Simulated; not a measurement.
Strain and the gap of SrC₂ (I4/mmm)

A 3-atom cell of SrC₂ (I4/mmm) from a materials database, relaxed with r2SCAN in a plane-wave code. Space group I4/mmm (No. 139), tetragonal; conventional cell a = 4.101 Å, c = 6.806 Å, 19.08 Å³ an atom. Around Sr lie 10 C at 2.78–2.97 Å; around C lie 1 C at 1.25 Å and 5 Sr at 2.78–2.97 Å.

The axes x, y and z are those of this cell:
```
Sr C
1.0
    -2.05048    2.05048    3.40293
     2.05048   -2.05048    3.40293
     2.05048    2.05048   -3.40293
Sr C
1 2
Direct
  0.00000 0.00000 0.00000
  0.40796 0.40796 0.00000
  0.59204 0.59204 0.00000
```

Unstrained: PBE gives an indirect gap of 1.684 eV, from Γ–M (0.78 of the way from Γ) to X; the least direct gap is 2.469 eV at X. With r2SCAN the valence top lies at Γ–M (0.78 of the way from Γ) and the conduction bottom at X, 2.003 eV higher; the smallest vertical gap, at X, is 2.796 eV. The HSE06 gap is indirect, 2.950 eV (Γ–M (0.78 of the way from Γ) to X), below the direct gap of 3.797 eV at X. Meshes: PBE 8×8×8, r2SCAN 8×8×8, HSE06 6×6×6. Strains are changes of length per length. After each strain the atoms were relaxed again with r2SCAN in this cell and within any symmetry left, so distortions that break it or need a larger cell weren't tested; points keep the names that they have in the unstrained zone. No spin polarisation and no zero-point or thermal motion.

Changes of the least gap in eV (an overlap counts as a negative gap):
```tsv
strain	volume change (%)	space group	PBE	r2SCAN	HSE06	energy rise, r2SCAN (meV/atom)
uniaxial +2.12 % along y	+2.1	Immm	+0.078	+0.080	+0.080	2.3
uniaxial -4.88 % along z	-4.9	I4/mmm	-0.142	-0.142	-0.130	32.8
biaxial +2.18 % in x and y, z held	+4.4	I4/mmm	+0.155	+0.159	+0.158	6.3
isotropic -1.29 % on every length	-3.8	I4/mmm	-0.123	-0.126	-0.124	5.0
```

Uniaxial +2.12 % along y, other directions held. HSE06: the gap goes from 2.950 to 3.030 eV (+0.080 eV); the edges go from Γ–M (0.78) → X to Γ–M (0.77) → X. Stress change with r2SCAN, compression positive: xx -0.58, yy -1.79, zz -0.32 GPa.

Uniaxial -4.88 % along z, other directions held. HSE06: the gap goes from 2.950 to 2.820 eV (-0.130 eV); the edges go from Γ–M (0.78) → X to (0.328, 1/3, -1/3) → X. Stress change with r2SCAN, compression positive: xx +0.79, yy +0.79, zz +12.63 GPa.

Biaxial +2.18 % in x and y, z held. HSE06: the gap goes from 2.950 to 3.108 eV (+0.158 eV); the edges go from Γ–M (0.78) → X to Γ–M (0.76) → X. Stress change with r2SCAN, compression positive: xx -2.28, yy -2.28, zz -0.66 GPa.

Isotropic -1.29 % on every length. HSE06: the gap goes from 2.950 to 2.826 eV (-0.124 eV); the edges go from Γ–M (0.78) → X to Γ–M (0.76) → X. Stress change with r2SCAN, compression positive: xx +1.91, yy +1.91, zz +3.09 GPa.

The runs are scalar-relativistic, without spin-orbit coupling.

Where an edge lies off the special points, it is a point of the mesh or the k point where a search put PBE's edge or least direct gap, reused for the other functionals, whose own edges may lie a little apart.

Coordinates of k points refer to the reciprocal vectors of the primitive cell of the runs.

The meshes of the hybrids are coarse, so their gaps aren't converged to the digits shown.

Wall-clock times with 3 atoms in the input: PBE single point (5 runs), 0.99 to 1.6 s each; r2SCAN single point (5 runs), 2.8 to 4.3 s each; HSE06 single point (5 runs), 39 to 48 s each. They ran on 4 threads of Arm Neoverse V1. Launch command: `dft run input.yaml --threads 4 --pin off --max-ram 4608MiB --backend cpu --events-out ev --progress --plain --runs-dir out`. Each time covers all that its run computed. The hosts were shared with other jobs. The program was a development build.
